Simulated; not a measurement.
# BiAu (P-1): relaxation of the atoms with PBE

Aim: the relaxation of the atoms of BiAu with PBE.

Program: an electronic-structure code. These are calculated values, not measurements. Logs are shortened: lines on timing, memory, paths and dates and some standing lists are left out, and cuts for length are marked.

## Step 1: The cell of the first run

The typed cell holds 2 atoms: a = 3.113 Å, b = 3.144 Å, c = 5.706 Å, α = 91.19°, β = 91.18°, γ = 89.42°.

The cell comes from a database or a generator and needn't be the stable form of this composition.

## Step 2: Relaxation of the atoms, PBE (strain = 0.01)

Input file input.yaml:

```yaml
crystal:
  lattice:
    - [2.2121568456, -2.189836192, 0.0]
    - [2.2341663656, 2.212067808, 0.0]
    - [-0.1656758554, -0.0008283793, 5.703555962]
  atoms:
    - { symbol: Bi, position: [0.0, 0.0, 0.5] }
    - { symbol: Au, position: [0.0, 0.0, 0.0] }
kpoints:
  mp_grid: { grid: [9, 9, 5] }
scf:
  occupations: { method: fermi_dirac, width: 0.05 }
hamiltonian:
  xc: pbe
  pseudopotentials: { kind: all_electron, lapw: { basis_error: 0.001 } }
output:
  forces: true
  stress: true
relax:
  f_tol: 0.01
  max_steps: 60
```

Potentials or basis: all-electron LAPW, scalar-relativistic.

Command:

```bash
dft run input.yaml --threads 1 --pin off --max-ram 3072MiB --backend cpu --events-out ev --progress --plain --runs-dir out
```

Log:

```text
Warning: RAYON_NUM_THREADS=1 ignored (pool sized by the plan → 1); use --threads N
The last accepted step is kept in <dir> (removed where the run ends without a failure and the disk answers)
LAPW: plane waves up to 8.482 Å⁻¹, error target 1.0e-3 eV per atom; small_component_spin mean_spin; Au in spheres of 1.381 Å, 43 of its electrons in bands, Dirac shells []; Bi in spheres of 1.386 Å, 37 of its electrons in bands, Dirac shells [] (how accurate: hamiltonian.pseudopotentials.lapw.basis_error, Limitations)
Engine: dft, x86_64-unknown-linux-gnu
Pseudopotentials: kind: all_electron
Pseudopotential: Bi, LAPW, valence charge 37, lapw/all_electron/scalar/gaussian/Bi, Koelling and Harmon's equation, gaussian nucleus
Pseudopotential: Au, LAPW, valence charge 43, lapw/all_electron/scalar/gaussian/Au, Koelling and Harmon's equation, gaussian nucleus
Functional definition: PBE
  parameter kappa = 0.804
  parameter beta = 0.06672455060314922
  exchange = pbe_x(kappa = kappa, mu = beta*pi^2/3)
  correlation = pbe_c(beta = beta)
Crystal: 2 atoms, lattice volume = 55.814 Å³
Basis set: ecut = 274.0960964745137 eV, 569 PW (Γ), exchange–correlation at level 2
Bands: 48, of which v1, the nominal top of the filled ones, is band 40 counted from 1 (39 counted from 0)
Symmetry: 2 space group operations
Space group: P-1 (ITA 2), of the structure as read, at distance tolerance 3.8e-5 Å
k-points: 203 of 405
Non-local potential: Bi, projectors of the file, none
Non-local potential: Au, projectors of the file, none
Initial density: superposition of atomic densities (chi_scale 0.1, normalization cell, long waves kept (reshape's long-wave potential 0.13 eV rms))
Initial wavefunctions: plane waves of lowest kinetic energy (no species holds an atomic orbital)
Functional: x = pbe(κ = 0.804, μ = 0.2195149727645171), c = pbe(β = 0.06672455060314922)
iter 1 solved again at ethr=2.13e-4 eV; its pass at ethr=1.00e-1 eV (dr2=1.70e-1 eV) is discarded
SCF iter   1: F=—  HF=-1102930.635675 eV  |F-HF|=—  |Δ(HF+E_count)|=         —  Δρ=1.71e-2  dr2=1.71e-1  ethr=2.13e-4  ⟨swp⟩=2.9  Hψ=59897  notcnv=0
preconditioner: auto → LDOS  [metal: Δε(μ)=0.029 eV  Ē_g=18.650 eV  σ=0.050 eV  W_gap=0.15  n_scr=20 (ndim 8)  ℏωp=25.3 eV  f_vac=0.204  D(μ)=0.97/eV (n_scr^D=2)  β→1.0]
SCF iter   2: F=—  HF=-1102930.658174 eV  |F-HF|=—  |Δ(HF+E_count)|=   2.25e-2  Δρ=6.96e-3  dr2=4.00e-2  ethr=2.13e-4  ⟨swp⟩=3.0  Hψ=30909  notcnv=0
iter 3 solved again at ethr=2.59e-6 eV; its pass at ethr=5.00e-5 eV (dr2=2.07e-3 eV) is discarded
SCF iter   3: F=—  HF=-1102930.431410 eV  |F-HF|=—  |Δ(HF+E_count)|=   2.27e-1  Δρ=2.32e-3  dr2=2.07e-3  ethr=2.59e-6  ⟨swp⟩=2.0  Hψ=50791  notcnv=0
SCF iter   4: F=—  HF=-1102930.427139 eV  |F-HF|=—  |Δ(HF+E_count)|=         —  Δρ=9.35e-4  dr2=3.46e-4  ethr=2.59e-6  ⟨swp⟩=2.7  Hψ=28023  notcnv=0
the basis was enlarged: its passes take 94.9 KiB over the memory plan, 1 of 1 planned eigensolver slots
SCF iter   5: F=—  HF=-1102930.427227 eV  |F-HF|=—  |Δ(HF+E_count)|=   8.78e-5  Δρ=2.88e-4  dr2=3.37e-5  ethr=4.33e-7  ⟨swp⟩=3.0  Hψ=28246  notcnv=0
SCF iter   6: F=—  HF=-1102930.427259 eV  |F-HF|=—  |Δ(HF+E_count)|=   3.27e-5  Δρ=4.50e-5  dr2=1.07e-6  ethr=4.22e-8  ⟨swp⟩=3.0  Hψ=28759  notcnv=0
SCF iter   7: F=—  HF=-1102930.427260 eV  |F-HF|=—  |Δ(HF+E_count)|=   3.94e-7  Δρ=1.51e-5  dr2=1.49e-7  ethr=1.34e-9  ⟨swp⟩=3.0  Hψ=28442  notcnv=0
SCF iter   8: F=-1102930.427260 eV  HF=-1102930.427260 eV  |F-HF|=2.10e-9  |Δ(HF+E_count)|=   7.78e-8  Δρ=4.35e-6  dr2=1.42e-8  ethr=1.87e-10  ⟨swp⟩=3.0  Hψ=28456  notcnv=0
SCF 1 converged in 8 iterations: F = -1102930.427260 eV  dr2 = 1.42e-8
relax step   1: F+E_penalty+E_count = -1102930.42725955 eV  Δ(F+E_penalty+E_count) = +0.000e0 eV  max|allowed force component| = 0.000e0 eV/Å  Δτ_max = 0.0000 Å  (8 SCF iters, accepted)
SCF converged after 8 iterations
Free energy (F): -1102930.427260 eV
Harris-Foulkes:  -1102930.427260 eV  (|F-HF|=2.10e-9)
Internal energy: -1102930.418602 eV  (E = F + TS)
E sigma→0 (E₀):  -1102930.422931 eV
Entropy (-TS):   -0.008658 eV (-4.329 meV/atom)
Fermi energy:    15.591116 eV
--- Per-component energies (eV) ---
  E_band       = -6836.721601
  E_kinetic    = 1267553.082550
  E_xc         = -20719.959056
  E_electrostatic = -2349763.542096  (all electrons and nuclei)
  E_smearing   = -0.008658  (= −TS)
  E_closure    = 0.000000  (closes the sum)
  E_atoms      = -1102923.770182  (free atoms, spherical and without spin; not in F)
  Σ components = -1102930.427260   (vs F -1102930.427260, Δ=0.00e0)
  Basis errors (estimates in eV, not in F): energy 4.2e-4 per atom: plane waves 3.7e-4 (2.1e-4 summed), levels above the bands 1.1e-84, relativity 1.1e-7, radial functions 4.2e-5, core shells 8.1e-7; eigenvalues (radial functions only) 1.3e-6; not estimated: angular momenta, meshes, grids; target (lapw.basis_error) 1.0e-3; muffin-tin radii Au 1.381 Å, Bi 1.386 Å
--- Forces (eV/Å), atoms counted from 1 ---
  atom   1  Bi     0.00000000     0.00000000     0.00000000
  atom   2  Au     0.00000000     0.00000000     0.00000000
  max |Σ_I F_I| component: 0.00e0 eV/Å
--- Stress (GPa, compression-positive) ---
        0.331524      -0.047058       0.003772
       -0.047058       0.463219       0.005493
        0.003772       0.005493      -0.327423
  P = ⅓ Tr σ = 0.1558 GPa (1.558 kbar)
--- Relaxed structure (1 steps of the walk, 1 accepted, 0 SCFs on fresh bases) ---
  F+E_penalty+E_count = -1102930.42725955 eV   max|allowed force component| = 0.000e0 eV/Å
  atoms:
    - { symbol: Bi, position: [0.0, 3.469446951953614e-18, 0.5] }
    - { symbol: Au, position: [0.0, 0.0, 0.0] }
```

It took 37 s on 1 thread of AMD EPYC 9B45 (Zen 5), shared host; peak memory 1.1 GiB.

What came out:

```
Free energy             : -1102930.4273 eV
Pressure after relaxing : 0.2 GPa
```

Stress tensor (GPa, compression positive):
```
 0.33 -0.05  0.00
-0.05  0.46  0.01
 0.00  0.01 -0.33
```

Final structure:
```xyz
2
Lattice="2.2122 -2.1898 0.0000 2.2342 2.2121 0.0000 -0.1657 -0.0008 5.7036" Properties=species:S:1:pos:R:3 pbc="T T T"
Bi   -0.0828   -0.0004    2.8518
Au    0.0000    0.0000    0.0000
```

Caveat: the relaxation stopped at its first step, so nothing moved; spin-orbit coupling is left out, which moves the levels of the heavy elements.
